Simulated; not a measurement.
Ca2MgN2, 5 atoms in the cell. It takes space group C2/m (No. 12, monoclinic). The conventional cell has a = 6.211 Å, b = 3.597 Å, c = 8.231 Å, α = 90.00°, β = 90.08°, γ = 90.00°. Ca (site symmetry m) is surrounded by 3 N at 2.29 Å. Around Mg (site symmetry 2/m) lie 6 N at 2.44 to 2.45 Å. N (site symmetry m) is surrounded by 3 Ca at 2.29 Å and 3 Mg at 2.44 to 2.45 Å. The cell comes from a database or a generator and needn't be the stable form of this composition.

* Program: an electronic-structure code
* Task: single point
* Functional: PBE
* Potentials or basis: built-in PAW
* Cutoff: 420 eV (not typed: the program's choice for these potentials)
* k mesh: 9 × 9 × 4
* Occupations: fermi-dirac, width 0.05 eV
* Spin: no spin polarisation

Potentials or basis: built-in PAW.

Launch:

```console
$ dft run input.yaml --threads 2 --pin off --max-ram 5120MiB --backend cpu --events-out ev --progress --plain --runs-dir out
```

Hardware: 2 threads of Intel(R) Xeon(R) Processor @ 2.50GHz (Skylake/Cascade Lake), with other jobs on the host.

**Question.** How long does it take, and how much memory?

**Answer.** Run time: 11 s on 2 threads of Intel(R) Xeon(R) Processor @ 2.50GHz (Skylake/Cascade Lake), with other jobs on the host, peak memory 0.47 GiB. Counts: scf iterations 7, plane waves 1739, k points 95, bands 25.
